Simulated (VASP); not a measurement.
# HgTe (P3_121) in VASP: single point with PBEsol

Aim: the single point of HgTe with PBEsol.

All numbers are computed with VASP 6.6.1; they aren't measurements. Logs are shortened: lines on timing, memory, paths and dates and some standing lists are left out, and cuts for length are marked.

### Step 1. The structure

Symmetry: P3_121, No. 152, trigonal system. The conventional cell has a = 4.655 Å, b = 4.655 Å, c = 10.423 Å, α = 90.00°, β = 90.00°, γ = 120.00°. Hg (site symmetry 2) is surrounded by 2 Te at 2.72 Å. Te (site symmetry 2) has 2 Hg at 2.72 Å as nearest neighbours.

Measurements of this composition are mostly on another form, of space group No. 216.

### Step 2. Single point, PBEsol

INCAR

```
PREC     = Accurate       # precision mode
ENCUT    = 520            # plane-wave cutoff, eV
EDIFF    = 1E-7           # SCF threshold, eV
ISMEAR   = 0              # smearing method
SIGMA    = 0.01           # smearing width, eV
LREAL    = False          # projectors in reciprocal space
LASPH    = True           # aspherical terms in the spheres
NELM     = 100            # most SCF steps
ALGO     = Fast           # electronic algorithm
ISIF     = 2              # what is computed and relaxed
LWAVE    = False          # write WAVECAR
LCHARG   = True           # write CHGCAR
GGA      = PS             # functional
LELF     = True           # ELF
LVHAR    = True         
NBANDS   = 36             # bands
```

KPOINTS

```
Automatic mesh
0
Gamma
  5 5 2
```

POSCAR

```
HgTe
1.0
    4.6554380000      0.0000000000      0.0000000000
   -2.3277190000      4.0317270000      0.0000000000
    0.0000000000      0.0000000000     10.4231890000
Hg Te
3 3
Direct
    0.3161420000      0.3161420000      0.0000000000
    0.0000000000      0.6838580000      0.6666666667
    0.6838580000      0.0000000000      0.3333333333
    0.4855710000      0.4855710000      0.5000000000
    0.0000000000      0.5144290000      0.1666666667
    0.5144290000      0.0000000000      0.8333333333
```

Potentials or basis: VASP PAW PBE potentials, release 64 (Hg, Te).

Run with:

```console
$ cat potpaw_PBE.64/Hg/POTCAR potpaw_PBE.64/Te/POTCAR > POTCAR
$ mpirun -np 1 vasp_std > vasp.out
```

OUTCAR:

```text
PREC = Accurate
   ENCUT = 520
   EDIFF = 1E-7
   ISMEAR = 0
   LREAL = False
   LASPH = True
   NELM = 100
   ISIF = 2
   GGA = PS

 ion  position               nearest neighbor table
   1  0.316  0.316  0.000-   6 2.72   5 2.72   6 3.33   5 3.33   5 3.69   6 3.69
   2  0.000  0.684  0.667-   6 2.72   4 2.72   6 3.33   4 3.33   4 3.69   6 3.69
   3  0.684  0.000  0.333-   5 2.72   4 2.72   5 3.33   4 3.33   5 3.69   4 3.69
   4  0.486  0.486  0.500-   3 2.72   2 2.72   3 3.33   2 3.33   2 3.69   3 3.69
   5  0.000  0.514  0.167-   3 2.72   1 2.72   3 3.33   1 3.33   1 3.69   3 3.69
   6  0.514  0.000  0.833-   2 2.72   1 2.72   2 3.33   1 3.33   2 3.69   1 3.69

  LATTYP: Found a hexagonal cell.
 ALAT       =     4.6554380000
 C/A-ratio  =     2.2389276798

  Lattice vectors:

 A1 = (   4.6554380000,   0.0000000000,   0.0000000000)
 A2 = (  -2.3277190000,   4.0317270000,   0.0000000000)
 A3 = (   0.0000000000,   0.0000000000,  10.4231890000)

Analysis of symmetry for initial positions (statically):
=====================================================================
 Subroutine PRICEL returns:
 Original cell was already a primitive cell.

 Routine SETGRP: Setting up the symmetry group for a
 hexagonal supercell.

 Subroutine GETGRP returns: Found  6 space group operations
 (whereof  2 operations were pure point group operations)
 out of a pool of 24 trial point group operations.

The static configuration has the point symmetry C_2 .
 The point group associated with its full space group is D_3 .

Analysis of symmetry for dynamics (positions and initial velocities):
=====================================================================
 Subroutine PRICEL returns:
 Original cell was already a primitive cell.

 Routine SETGRP: Setting up the symmetry group for a
 hexagonal supercell.

 Subroutine GETGRP returns: Found  6 space group operations
 (whereof  2 operations were pure point group operations)
 out of a pool of 24 trial point group operations.

The dynamic configuration has the point symmetry C_2 .
 The point group associated with its full space group is D_3 .

 Subroutine INISYM returns: Found  6 space group operations
 (whereof  2 operations are pure point group operations),
 and found     1 'primitive' translations

[... 89 lines left out ...]
   EDIFFG = 0.1E-05   stopping-criterion for IOM
   NSW    =      0    number of steps for IOM
   IBRION =     -1    ionic relax: 0-MD 1-quasi-New 2-CG
   NFREE  =      0    steps in history (QN), initial steepest desc. (CG)
   ISIF   =      2    stress and relaxation
   ISYM   =      2    0-nonsym 1-usesym 2-fastsym
   POTIM  = 0.5000    time-step for ionic-motion
   TEBEG  =    0.0;   TEEND  =   0.0 temperature during run
   PSTRESS=    0.0 pullay stress
   NELECT =      54.0000    total number of electrons
   NUPDOWN=      -1.0000    fix difference up-down
   EMIN   =  10.00;   EMAX   =-10.00  energy-range for DOS
   EFERMI =   0.00;   METHOD = LEGACY
   ISMEAR =     0;   SIGMA  =   0.01  broadening in eV -4-tet -1-fermi 0-gaus
   EFERMI_NEDOS =   21; number of points for ismear=-14 and -15
   IALGO  =     68    algorithm
   IMIX   =      4    mixing-type and parameters
     AMIX     =   0.40;   BMIX     =  1.00
     AMIX_MAG =   1.60;   BMIX_MAG =  1.00
  volume/ion in A,a.u.               =      32.61       220.04
  Fermi-wavevector in a.u.,A,eV,Ry     =   1.065914  2.014285 15.458555  1.136172
  Thomas-Fermi vector in A             =   2.201481
   LORBIT       =      0    0 simple, 1 ext, 2 COOP (PROOUT), +10 PAW based schemes
   GGA     = PS    functional components
   LHFCALC =     F    Hartree Fock is set to
   AEXX    =    0.0000 exact exchange contribution
   IVDW    =     0    specifies the selected vdW correction
   LEPSILON=     F    determine dielectric tensor
   LRPA    =     F    only Hartree local field effects (RPA)
 non-spin polarized calculation
 RMM-DIIS sequential band-by-band and
 Gauss-broadening in eV      SIGMA  =   0.01
  energy-cutoff  :      520.00
  volume of cell :      195.64
 maximum number of plane-waves:      5305
 NGX is ok and might be reduce to    36
   NGX = 17   NGY = 17   NGZ = 39

 number of electron      53.9999996 magnetization

 Free energy of the ion-electron system (eV)
  ---------------------------------------------------
  ext. energy  EPLUGINS =         0.00000000
  ---------------------------------------------------
  free energy    TOTEN  =       -12.75384091 eV

  energy without entropy =      -12.75384091  energy(sigma->0) =      -12.75384091

 E-fermi :   3.1537     XC(G=0):  -9.2870

 val. band max:        3.1039108621   @ k =   0.0000   0.0000   0.5000
 cond. band min:       3.6930514683   @ k =   0.0000   0.0000   0.0000
 fundamental gap:      0.5891406061
 Fermi energy:         3.1536777341

 k-point     1 :       0.0000    0.0000    0.0000
  band No.  band energies     occupation
      1      -8.8046      2.00000
      2      -7.9553      2.00000
      3      -7.9553      2.00000
      4      -4.1747      2.00000
      5      -4.1747      2.00000
      6      -3.9022      2.00000
[... 379 lines left out ...]
     35       8.3792      0.00000
     36       9.5429      0.00000

------------------------ aborting loop because EDIFF is reached ----------------------------------------

  FORCE on cell =-STRESS in cart. coord.  units (eV):
  Direction    XX          YY          ZZ          XY          YZ          ZX
  --------------------------------------------------------------------------------------
  -------------------------------------------------------------------------------------
  Total       -1.7034580     -1.7034575     -2.0904898      0.0000000      0.0000000      0.0000000
  in kB      -13.9504986    -13.9504946    -17.1201026      0.0000000      0.0000000      0.0000000
  external PRESSURE =     -15.0070319 kB  Pullay stress =       0.0000000 kB

 VOLUME and BASIS-vectors are now :
 -----------------------------------------------------------------------------
  energy-cutoff  :      520.00
  volume of cell :      195.64
      direct lattice vectors                 reciprocal lattice vectors
     4.655438000  0.000000000  0.000000000     0.214802560  0.124016333  0.000000000
    -2.327719000  4.031727000  0.000000000     0.000000000  0.248032667  0.000000000
     0.000000000  0.000000000 10.423189000     0.000000000  0.000000000  0.095939928

 POSITION                                       TOTAL-FORCE (eV/Angst)
 -----------------------------------------------------------------------------------
      0.73589      1.27460      0.00000         0.012605      0.021833      0.000000
     -1.59183      2.75713      6.94879         0.012605     -0.021833      0.000000
      3.18366      0.00000      3.47440        -0.025211      0.000000      0.000000
      1.13027      1.95769      5.21159        -0.010690     -0.018515      0.000000
     -1.19745      2.07404      1.73720        -0.010690      0.018515      0.000000
      2.39489      0.00000      8.68599         0.021379      0.000000      0.000000
 -----------------------------------------------------------------------------------
    total drift:                                0.000000      0.000003      0.000000

  FREE ENERGIE OF THE ION-ELECTRON SYSTEM (eV)
  ---------------------------------------------------
  free  energy   TOTEN  =       -12.7538409055 eV

  energy  without entropy=      -12.7538409055  energy(sigma->0) =      -12.75384091
```

stdout:

```text
POSCAR found type information on POSCAR HgTe
 POSCAR found :  2 types and       6 ions
 scaLAPACK will be used
 -----------------------------------------------------------------------------
|                                                                             |
|                                                                             |
|     You enforced a specific xc type in the INCAR file but a different       |
|     I HOPE YOU KNOW WHAT YOU ARE DOING!                                     |
|                                                                             |
 -----------------------------------------------------------------------------

 LDA part: xc-table for (Slater+PW92), standard interpolation
 POSCAR, INCAR and KPOINTS ok, starting setup
 FFT: planning ... GRIDC
 FFT: planning ... GRID_SOFT
 FFT: planning ... GRID
 WAVECAR not read
 entering main loop
```

It took 47 s on 1 thread of Intel Xeon 6975P-C (Granite Rapids), shared host; peak memory 0.32 GiB.

Results:

| Quantity | Value |
| --- | --- |
| Free energy | -12.7538 eV |
| Pressure | -1.5 GPa |
| Largest force | 0.025 eV/Å |
| Band gap on the k mesh | 0.59 eV, indirect (least direct gap 0.77 eV) |

Forces in eV/Å, atoms in the order of the input:
```
Hg   0.013  0.022  0.000
Hg   0.013 -0.022  0.000
Hg  -0.025  0.000  0.000
Te  -0.011 -0.019  0.000
Te  -0.011  0.019  0.000
Te   0.021  0.000  0.000
```

Levels at points of the mesh, in eV from the valence-band top:
```tsv
k point	band 25	band 26	band 27	band 28	band 29	band 30
(0.00, 0.00, 0.00)	-0.20	-0.18	-0.18	0.59	2.12	2.12
(0.00, 0.00, 0.50)	-0.27	-0.27	0.00	1.42	1.42	2.04
```

Caveat: the PAW data sets were made with another functional, which shifts forces and pressure a little; spin-orbit coupling is left out, which moves the levels of the heavy elements; an odd mesh through Γ misses points on the zone boundary, where band edges often lie. As with any semilocal functional, this PBEsol gap is likely too small.
